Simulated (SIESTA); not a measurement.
Mg2TeS: equation of state with PBEsol

Mg2TeS:

```
Te S Mg
1.0
     2.15477    1.24406    7.08151
    -2.15477    1.24406    7.08151
     0.00000   -2.48811    7.08151
Te S Mg
1 1 2
Direct
  0.87690 0.87690 0.87690
  0.37388 0.37388 0.37388
  0.48995 0.48995 0.48995
  0.00928 0.00928 0.00928
```

The cell comes from a database or a generator and needn't be the stable form of this composition.

* Program: SIESTA 5.4.2
* Task: equation of state
* Functional: PBEsol
* Potentials or basis: PseudoDojo 0.4 standard (PBEsol files)
* Basis: DZP (energy shift 0.003 Ry; two zetas on semicore shells)
* Grid cutoff: 800 Ry
* Energy shift: 0.003 Ry
* k mesh: 7 × 7 × 7
* Occupations: fermi-dirac, width 0.05 eV
* Spin: no spin polarisation

| Item | Value |
| --- | --- |
| Equilibrium volume | 28.28 Å³/atom |
| Bulk modulus at fixed shape and positions | 44 GPa |
| Pressure derivative of the bulk modulus | 4.6 |

Energy against volume, from the lowest point:
```csv
volume (Å³/atom),energy (meV/atom)
26.766,12.04
27.336,4.36
27.905,0.41
28.475,0.00
29.044,2.50
29.614,7.75
30.183,15.45
```

All runs of the series together: 15 min on 1 thread of Arm Neoverse V2, with other jobs on the host.

Caveat: the cell was scaled at fixed shape and fractional positions, which overstates the stiffness of a crystal with free parameters, most of all of layers and chains; the basis of atomic orbitals isn't converged, which shifts pressures, moduli and gaps. Spin-orbit coupling is left out, which matters for the levels of Te.
